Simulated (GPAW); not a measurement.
AlN:

```
Al N
1.0
     3.11300    0.00000    0.00000
    -1.55650    2.69594    0.00000
     0.00000    0.00000    4.98100
Al N
2 2
Cartesian
  1.5565 0.8986 2.4905
  0.0000 1.7973 0.0000
  1.5565 0.8986 4.3833
  0.0000 1.7973 1.8928
```

```yaml
Program: GPAW 26.7.0
Task: relaxation of cell and atoms
Functional: BLYP
Potentials_or_basis: PAW data sets generated in the run's folder for this functional
Cutoff: 800 eV
Basis: pw
k_mesh: 7 × 7 × 4
Occupations: fermi-dirac, width 0.05 eV
Spin: no spin polarisation
```

At the start: pressure 6.9 GPa; volume 10.45 Å³/atom.

Problem. How do energy, volume and symmetry change on relaxing?

Solution. Over 6 steps the energy falls by 9.2 meV/atom and the volume is 10.81 Å³/atom (+3.5 %); space group P6_3mc (No. 186, to 0.05 Å).

Step by step:
```csv
step,energy change (eV),largest force (eV/Å),pressure (GPa),volume (Å³)
1,0.0000,0.1160,6.87,41.80
2,-0.0095,0.0615,5.82,42.00
3,-0.0344,0.1043,0.87,43.03
4,-0.0357,0.0816,0.29,43.16
5,-0.0367,0.0242,-0.13,43.26
6,-0.0367,0.0043,-0.08,43.25
```

Final structure:
```yaml
crystal:
  lattice:
    - [3.14558, 0.00000, 0.00000]
    - [-1.57279, 2.72415, 0.00000]
    - [0.00000, 0.00000, 5.04722]
  atoms:
    - { symbol: Al, position: [0.66667, 0.33333, 0.49945] }
    - { symbol: Al, position: [0.33333, 0.66667, 0.99945] }
    - { symbol: N, position: [0.66667, 0.33333, 0.88053] }
    - { symbol: N, position: [0.33333, 0.66667, 0.38053] }
```

Caveat: the real-space grid changes only in steps as the cell moves.

Timing: the BLYP cell relaxation behind this (4 atoms in its input) took 2 min (wall time) on one thread of Arm Neoverse V1. The host was shared with other jobs.
